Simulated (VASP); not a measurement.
Here is a VASP 6.6.1 calculation.

File INCAR:

```
SYSTEM = SiS2
ALGO     = Normal         ! electronic algorithm
EDIFF    = 1E-6           ! SCF threshold, eV
EDIFFG   = -0.01          ! ionic threshold
ENCUT    = 520            ! plane-wave cutoff, eV
GGA      = PE             ! functional
IBRION   = 2              ! ionic algorithm
ISIF     = 3              ! what is computed and relaxed
ISMEAR   = 0              ! smearing method
LASPH    = .True.         ! aspherical terms in the spheres
LCHARG   = .False.        ! write CHGCAR
LREAL    = .False.        ! projectors in reciprocal space
LWAVE    = .False.        ! write WAVECAR
NELM     = 120            ! most SCF steps
NSW      = 90             ! ionic steps
PREC     = Accurate       ! precision mode
SIGMA    = 0.1            ! smearing width, eV
```

Contents of KPOINTS:

```
k-points
0
Gamma
  7 7 7
  0 0 0
```

The input POSCAR:

```
SiS2
1.0
   -2.7820000000      4.7725000000      2.7760000000
    2.7820000000     -4.7725000000      2.7760000000
    2.7820000000      4.7725000000     -2.7760000000
Si S
2 4
Direct
    0.7500000000      0.7500000000      0.0000000000
    0.2500000000      0.2500000000      0.0000000000
    0.1182000000      0.2088000000      0.3270000000
    0.8818000000      0.7912000000      0.6730000000
    0.6182000000      0.2912000000      0.9094000000
    0.3818000000      0.7088000000      0.0906000000
```

Potentials or basis: VASP PAW PBE potentials, release 64 (Si, S).

Command:

```bash
$ cat potpaw_PBE.64/Si/POTCAR potpaw_PBE.64/S/POTCAR > POTCAR
$ mpirun -np 1 vasp_std > vasp.out
```

What does it give for the band gap on the k mesh?

3.13 eV, indirect (least direct gap 3.45 eV).

What does it give for the space group after relaxing (to 0.05 Å)?

Ibam (No. 72).

Predict the relaxed cell.

a = 7.005 Å, b = 7.005 Å, c = 7.005 Å, α = 126.09°, β = 74.27°, γ = 133.00°.

The path:
| step | energy change (eV) | largest force (eV/Å) | pressure (GPa) | volume (Å³) |
| --- | --- | --- | --- | --- |
| 1 | 0.0000 | 0.2341 | 2.13 | 147.43 |
| 2 | 0.0020 | 0.6852 | -1.64 | 154.49 |
| 3 | -0.0247 | 0.2317 | 0.19 | 150.82 |
| 4 | -0.0373 | 0.2180 | 0.19 | 152.32 |
| 5 | -0.0679 | 0.1710 | 0.23 | 156.85 |
| 6 | -0.1028 | 0.0558 | 0.50 | 166.06 |
| 7 | -0.0977 | 0.3088 | 1.54 | 185.08 |
| 8 | -0.1023 | 0.2623 | 1.37 | 186.47 |
| 9 | -0.1130 | 0.1302 | 0.89 | 190.68 |
| 10 | -0.1204 | 0.1266 | 0.04 | 199.27 |
| 11 | -0.1204 | 0.1047 | 0.11 | 198.49 |
| 12 | -0.1226 | 0.0918 | 0.10 | 198.49 |
| 13 | -0.1277 | 0.0543 | 0.09 | 198.49 |
| 14 | -0.1317 | 0.0364 | 0.05 | 198.47 |
| 15 | -0.1317 | 0.0339 | 0.05 | 198.47 |
| 16 | -0.1318 | 0.0195 | -0.01 | 198.59 |
| 17 | -0.1318 | 0.0167 | -0.04 | 198.66 |
| 18 | -0.1319 | 0.0152 | -0.04 | 198.61 |
| 19 | -0.1320 | 0.0109 | -0.04 | 198.44 |
| 20 | -0.1323 | 0.0028 | -0.03 | 198.12 |

Caveat: the volume moved by over 15 % at a fixed basis, so the end points are rough; an odd mesh through Γ misses points on the zone boundary, where band edges often lie; the volume moved by +34 % from the deposited cell, more than functionals usually miss.

Timing: the PBE cell relaxation behind this (6 atoms in its input) took 18 min of wall time on one MPI rank of Intel Xeon 6975P-C (Granite Rapids). The host was shared, so the time is rough.
